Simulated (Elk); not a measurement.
Crystal: CdS.

```xyz
2
Lattice="0.0000 2.7532 2.7532 2.7532 0.0000 2.7532 2.7532 2.7532 0.0000" Properties=species:S:1:pos:R:3 pbc="T T T"
Cd    0.0000    0.0000    0.0000
S     2.7532    2.7532    2.7532
```

Measurements of this composition are mostly on another form, of space group No. 186.

Base run:

- Program: Elk 11.2.3 (patched build)
- Functional: PBEsol
- Potentials or basis: APW+lo
- rgkmax: 8
- k mesh: 8 × 8 × 8
- Occupations: fermi-dirac, width 0.05 eV
- Spin: no spin polarisation

Its results: band gap on the k mesh 0.14 eV, indirect (least direct gap 1.44 eV).

Question: The run is repeated on the same cell with these changes: functional from PBEsol to TB-mBJ. What comes out?

Answer: Band gap on the k mesh 1.71 eV, indirect (least direct gap 2.99 eV).

Caveats: some core charge leaks from the spheres; this is a model potential without an energy functional, so only levels have meaning (some runs).

Wall-clock times with 2 atoms in the input: PBEsol band structure, 20 s; TB-mBJ band structure, 2.5 min. They ran on 2 threads of Arm Neoverse N1. Launch command: `OMP_NUM_THREADS=2 elk`. This isn't a like-for-like benchmark. The hosts were shared with other jobs.
